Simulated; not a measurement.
Relaxing CaSi2

Level of theory: DFT PBE, scalar-relativistic, plane waves, PAW. Run with 420 eV cutoff, 15×15×15 k-mesh, Gaussian smearing of 0.10 eV, no spin polarisation.

What was changed in CaGe2: Ge → Si on all its sites, cell and atoms relaxed.

Input:

```yaml
crystal:
  lattice:
    - [1.9247346474, 1.1112460668, 5.2696468236]
    - [-1.9247346474, 1.1112460668, 5.2696468236]
    - [0.0, -2.2224921336, 5.2696468236]
  atoms:
    - { symbol: Ca, position: [0.0, 0.0, 0.0] }
    - { symbol: Si, position: [0.8028954251, 0.8028954251, 0.8028954251] }
    - { symbol: Si, position: [0.1971045749, 0.1971045749, 0.1971045749] }
basis:
  ecutwfc: 420
kpoints:
  mp_grid: { grid: [15, 15, 15] }
hamiltonian:
  xc: pbe
scf:
  occupations: { method: gaussian, width: 0.1 }
output:
  forces: true
  stress: true
  eigenvalues: true
relax:
  adjacent_minimum: "off"
  f_tol: 0.01
  max_steps: 60
  cell: { stress_tol: 0.1 }
```

F is the free energy. Steps run on the plane waves of an earlier cell, but the last one, and at times one on the way, on a freshly chosen basis, so a repeated geometry can differ a little in energy.

Steps:

| step | F − F(1) (eV) | largest force component (eV/Å) | V (Å³/atom) | P (GPa) |
| --- | --- | --- | --- | --- |
| 1 | 0.0000 | 0.063 | 22.542 | -0.01 |
| 2 | -0.0004 | 0.029 | 22.484 | 0.08 |
| 3 | -0.0005 | 0.001 | 22.519 | 0.01 |
| 4 | -0.0005 | 0.001 | 22.519 | 0.01 |

Relaxed structure:

```xyz
3
Lattice="1.9217 1.1095 5.2811 -1.9217 1.1095 5.2811 0.0000 -2.2189 5.2811" Properties=species:S:1:pos:R:3 pbc="T T T"
Ca    0.0000    0.0000    0.0000
Si    0.0000    0.0000   12.7162
Si    0.0000    0.0000    3.1270
```

The structure is trigonal, space group R-3m (No. 166). Conventional cell: a = 3.843 Å, b = 3.843 Å, c = 15.843 Å, α = 90.00°, β = 90.00°, γ = 120.00°. Ca (site symmetry -3m) has 8 Si at 3.09 to 3.13 Å as nearest neighbours. Si (site symmetry 3m) is surrounded by 3 Si at 2.42 Å.

The run converged. The run took roughly 60 core-seconds.